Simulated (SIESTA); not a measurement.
SnGeN2:

```
CELL_PARAMETERS angstrom
-2.85161 3.90189 2.57482
2.85161 -3.90189 2.57482
2.85161 3.90189 -2.57482
ATOMIC_POSITIONS crystal
Sn 0.58059 0.94906 0.13153
Sn 0.81753 0.44906 0.86847
Ge 0.12030 0.00228 0.61802
Ge 0.38426 0.50228 0.38198
N 0.40362 0.40362 0.00000
N 0.40362 0.90362 0.50000
N 0.74922 0.64504 0.60418
N 0.04086 0.14504 0.39582
```

The cell comes from a database or a generator and needn't be the stable form of this composition.

| Item | Value |
| --- | --- |
| Program | SIESTA 5.4.2 |
| Task | single point |
| Functional | PBE |
| Potentials or basis | PseudoDojo 0.4 standard (PBE files) |
| Basis | DZP (energy shift 0.003 Ry; two zetas on semicore shells) |
| Grid cutoff | 800 Ry |
| Energy shift | 0.003 Ry |
| k mesh | 7 × 7 × 7 |
| Occupations | fermi-dirac, width 0.05 eV |
| Spin | no spin polarisation |

On this cell: pressure 3.9 GPa; largest force 0.645 eV/Å; band gap on the k mesh 0.79 eV, indirect (least direct gap 1.65 eV).

The same run follows on a disturbed copy (atoms moved at random, drawn with an rms of 0.05 Å):

```
Sn Ge N
1.0
    -2.85161    3.90189    2.57482
     2.85161   -3.90189    2.57482
     2.85161    3.90189   -2.57482
Sn Ge N
2 2 4
Direct
  0.57967 0.95300 0.14063
  0.82118 0.44995 0.85965
  0.12787 0.01327 0.62034
  0.37594 0.50807 0.38372
  0.40695 0.41606 0.00183
  0.38601 0.88708 0.49032
  0.74956 0.65985 0.61545
  0.05296 0.15311 0.39259
```

Question: What does the disturbed cell give?

Answer: The energy moves by +27.4 meV/atom; pressure 5.3 GPa; largest force 1.907 eV/Å; band gap on the k mesh 0.83 eV, indirect (least direct gap 1.59 eV).

Forces on the atoms (eV/Å):
```
Sn  -0.334 -1.012  0.870
Sn   0.401  0.500  0.137
Ge   0.335 -0.379 -0.975
Ge  -0.886  1.124  0.985
N   -0.258  0.286 -0.016
N    0.842 -0.151  0.751
N   -0.069 -0.287  0.153
N   -0.032 -0.080 -1.905
```

Stress tensor (GPa, compression positive):
```
 3.62 -0.82  0.62
-0.82  4.87 -1.61
 0.62 -1.61  7.47
```

Caveats: spin-orbit coupling is left out, which moves the levels of the heavy elements; an odd mesh through Γ misses points on the zone boundary, where band edges often lie; the basis of atomic orbitals isn't converged, which shifts pressures, moduli and gaps.

Cost: of two timed runs behind this (PBE single point; inputs of 8 atoms), the shorter took 5.1 min of wall time and the longer 5.5 min, on one thread of Arm Neoverse V1. Launch command of the longer: `siesta SnGeN2.fdf > SnGeN2.out 2>&1`. The hosts were shared with other jobs, which can slow a run.
